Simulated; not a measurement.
Cells of relaxed bulk CaHg (Pm-3m, 27.43 Å³/atom, gap on the mesh 0.00 eV) whose upper half is shifted onto another sublattice; atoms and the cell's height are relaxed. Energies are the mean of the cell's two boundaries over the bulk on a matched mesh.

Method: DFT PBE, scalar-relativistic, plane waves, PAW.

Settings: cutoff 420 eV, Γ-centred mesh 10×6×3 on the computed 8-atom cell, Gaussian smearing of 0.10 eV; no spin polarisation.

Start ((110), species swapped):

```xyz
8
Lattice="3.7995 0.0000 0.0000 0.0000 5.3733 0.0000 0.0000 0.0000 10.7466" Properties=species:S:1:pos:R:3 pbc="T T T"
Ca    0.0000    0.0000    0.0000
Ca    0.0000    2.6867    2.6867
Hg    1.8998    2.6867    0.0000
Hg    1.8998    5.3733    2.6867
Hg    0.0000    5.3733    5.3733
Hg    0.0000    2.6867    8.0600
Ca    1.8998    2.6867    5.3733
Ca    1.8998    5.3733    8.0600
```

Question: Give the relaxed structure and its energy.

Answer: The free energy falls by 75 meV/atom.

| Property | Result |
| --- | --- |
| boundary energy (mJ/m²) | 403 |
| excess width (Å) | 0.24 |
| gap on the mesh (eV) | 0 |

Relaxed structure:
```xyz
8
Lattice="3.7995 0.0000 0.0000 0.0000 5.3733 0.0000 0.0000 0.0000 11.2178" Properties=species:S:1:pos:R:3 pbc="T T T"
Ca    0.0000    0.0000    0.2317
Ca    0.0000    2.6867    2.5728
Hg    1.8998    2.6867   -0.1585
Hg    1.8998    5.3733    2.9630
Hg    0.0000    5.3733    5.4504
Hg    0.0000    2.6867    8.5719
Ca    1.8998    2.6867    5.8406
Ca    1.8998    5.3733    8.1817
```

Spin-orbit coupling is left out, which matters for the bands of heavy elements.

Small energy differences in metals hang on the k mesh (about 10 mJ/m² or 1 to 2 meV/atom on the mesh of the relaxation).

The run took 3.1 min on 2 threads of Arm Neoverse V1, on a shared host, peak memory 0.85 GiB.